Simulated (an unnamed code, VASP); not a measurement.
This is a calculation of Sr3SnO for VASP 6.6.1.

File INCAR:

```
  ALGO = Normal
  EDIFF = 1E-6
  EDIFFG = -0.01
  ENCUT = 600
  GGA = PE
  IBRION = 2
  ISIF = 3
  ISMEAR = -1
  LASPH = True
  LCHARG = False
  LREAL = False
  LWAVE = False
  NELM = 100
  NSW = 40
  PREC = Accurate
  SIGMA = 0.05
```

File KPOINTS:

```
k-points
0
Gamma
  5 5 5
```

POSCAR

```
Sr3SnO
1.0
    5.1200000000      0.0000000000      0.0000000000
    0.0000000000      5.1200000000      0.0000000000
    0.0000000000      0.0000000000      5.1200000000
Sn Sr O
1 3 1
Direct
    0.0000000000      0.0000000000      0.0000000000
    0.5000000000      0.5000000000      0.0000000000
    0.5000000000      0.0000000000      0.5000000000
    0.0000000000      0.5000000000      0.5000000000
    0.5000000000      0.5000000000      0.5000000000
```

Potentials or basis: VASP PAW PBE potentials, release 64 (Sn_d, Sr_sv, O).

Launch:

```sh
$ cat potpaw_PBE.64/Sn_d/POTCAR potpaw_PBE.64/Sr_sv/POTCAR potpaw_PBE.64/O/POTCAR > POTCAR
$ mpirun -np 1 vasp_std > vasp.out
```

**Question.** Translate it to the unnamed code. Potentials there: unnamed-code PAW.

**Answer.** As run (the cutoff follows the program's own potentials):

Contents of input.yaml:

```yaml
crystal:
  lattice:
    - [5.12, 0.0, 0.0]
    - [0.0, 5.12, 0.0]
    - [0.0, 0.0, 5.12]
  atoms:
    - { symbol: Sn, position: [0.0, 0.0, 0.0] }
    - { symbol: Sr, position: [0.5, 0.5, 0.0] }
    - { symbol: Sr, position: [0.5, 0.0, 0.5] }
    - { symbol: Sr, position: [0.0, 0.5, 0.5] }
    - { symbol: O, position: [0.5, 0.5, 0.5] }
hamiltonian:
  xc: pbe
  pseudopotentials: { kind: paw }
kpoints:
  mp_grid: { grid: [5, 5, 5] }
scf:
  occupations: { method: fermi_dirac, width: 0.05 }
output:
  forces: true
  stress: true
relax:
  f_tol: 0.01
  max_steps: 40
  cell: { stress_tol: 0.05 }
```

Potentials or basis: unnamed-code PAW.

The run is started by

```bash
$ dft run input.yaml --threads 2 --pin off --max-ram 5632MiB --backend cpu --events-out ev --progress --plain --runs-dir out
```

Both were run:

|  | VASP | unnamed code | unnamed code less VASP |
| --- | --- | --- | --- |
| relaxed volume (Å³/atom) | 27.78 | 27.68 | -0.102 |
| relaxed cell length with the largest relative difference (Å) | 5.179 | 5.173 | -0.0064 |
| energy change over the relaxation (meV/atom) | -5 | -4 | +1.0 |

Caveats: the plane-wave basis is chosen anew once the cell has moved, so the energies of steps on either side of that aren't comparable (unnamed code). PBE usually gives volumes a little too large and moduli too small. Zero-point motion and thermal expansion aren't in these numbers.

Run times:

- unnamed code: 11 s of wall time on 2 threads of an Intel Xeon at 2.5 GHz (Skylake/Cascade Lake), started by `dft run input.yaml --threads 2 --pin off --max-ram 5632MiB --backend cpu --events-out ev --progress --plain --runs-dir out`.

Each time is that of a single run on a shared host, so it is rough. The unnamed code's time covers its whole relaxation, of 4 steps. The unnamed code was a development build.
